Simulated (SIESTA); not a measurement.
**Ni3Sn4: single point with PBEsol**

The system is Ni3Sn4.

```xyz
7
Lattice="6.1070 -2.0300 0.0000 6.1070 2.0300 0.0000 -1.3508 0.0000 5.0412" Properties=species:S:1:pos:R:3 pbc="T T T"
Sn    6.5713    0.0271    1.6077
Sn    4.2695   -0.0073    3.4569
Sn    9.8981    0.0192    0.9288
Sn    0.9788    0.0079    4.0450
Ni    8.6710   -0.0183    3.3372
Ni    2.1615   -0.0012    1.6767
Ni    0.0697   -0.0047    0.0074
```

The cell isn't the ideal one: atoms moved at random, drawn with an rms of 0.05 Å.

```yaml
Program: SIESTA 5.4.2
Task: single point
Functional: PBEsol
Potentials_or_basis: PseudoDojo 0.4 standard (PBEsol files)
Basis: DZP (energy shift 0.003 Ry; two zetas on semicore shells)
Grid_cutoff: 800 Ry
Energy_shift: 0.003 Ry
k_mesh: 7 × 7 × 5
Occupations: fermi-dirac, width 0.05 eV
Spin: collinear spin, ferromagnetic start
Starting_moments: "[0.0, 0.0, 0.0, 0.0, 1.0, 1.0, 1.0] μB"
```

* Pressure: -1.9 GPa
* Largest force: 0.562 eV/Å
* Band gap on the k mesh: none (metal or under the smearing width)
* Net moment: 0.00 μB per cell

Forces on the atoms (eV/Å):
```
Sn  -0.037 -0.222 -0.288
Sn   0.088  0.007  0.135
Sn  -0.133 -0.071  0.035
Sn   0.267 -0.028  0.212
Ni   0.129  0.105 -0.042
Ni   0.238  0.099 -0.044
Ni  -0.551  0.111 -0.007
```

Stress tensor (GPa, compression positive):
```
-1.58  0.15 -0.95
 0.15 -2.14 -0.18
-0.95 -0.18 -1.84
```

Levels at points of the mesh, in eV from the Fermi level:
Spin up:
```csv
k point,band 53,band 54,band 55,band 56,band 57,band 58
"(0.00, 0.00, 0.00)",-0.76,-0.29,-0.20,0.57,0.79,1.84
```
Spin down:
```tsv
k point	band 51	band 52	band 53	band 54	band 55	band 56	band 57	band 58	band 59	band 60
(0.00, 0.00, 0.00)	-1.33	-1.21	-0.76	-0.29	-0.20	0.57	0.79	1.84	4.22	4.42
```

Run time: 16 min on 1 thread of Intel(R) Xeon(R) 6975P-C (Granite Rapids), with other jobs on the host, peak memory 1.7 GiB.

Caveat: short orbitals over semicore shells can move pressures by several GPa; the basis of atomic orbitals isn't converged, which shifts pressures, moduli and gaps.
